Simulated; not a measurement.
Relativity in CdPd

```xyz
2
Lattice="3.0276 0.0000 0.0000 0.0000 3.0276 0.0000 0.0000 0.0000 3.6310" Properties=species:S:1:pos:R:3 pbc="T T T"
Cd    0.0000    0.0000    0.0000
Pd    1.5138    1.5138    1.8155
```

Atoms are numbered in the order listed.

The conventional cell has a = 3.028 Å, b = 3.028 Å, c = 3.631 Å, α = 90.00°, β = 90.00°, γ = 90.00°. Around Cd (atom 1) lie 8 Pd at 2.81 Å and 4 Cd at 3.03 Å. Around Pd (atom 2) lie 8 Cd at 2.81 Å and 4 Pd at 3.03 Å.

The cell comes from COD entry 1524979, which wasn't checked; take it as a given geometry.

Spin polarisation is left out, and whether a magnetic state lies lower isn't shown here.

One fixed cell is solved with PBE by all-electron LAPW under different relativistic treatments. Pressure is positive in compression.

Sampling and basis: a Γ-centred 11×11×9 k mesh, Fermi–Dirac smearing of 0.05 eV, basis error target 0.5 meV/atom, no spin polarisation.

```
                                             setting  P (GPa)
                                 scalar-relativistic     6.09
                                    non-relativistic        ?
                            with spin–orbit coupling        ?
                   scalar-relativistic, point nuclei     6.08
scalar-relativistic, inner shells corrected to Dirac     6.10
```

(1) Give the missing entry: row "non-relativistic", column "P (GPa)".

(2) What belongs in the row "with spin–orbit coupling", column "P (GPa)"?

## Answers

(1) 13.07.

(2) 5.98.

Cost: 5 timed runs behind this (inputs of 2 atoms) took 34 s to 8.2 min of wall time each (median 43 s), on one thread of Arm Neoverse V1. Launch command: `dft run input.yaml --threads 1 --pin off --max-ram 2048MiB --backend cpu --events-out ev --progress --plain --runs-dir out`. The hosts were shared, so the times are rough. The program was a development build.
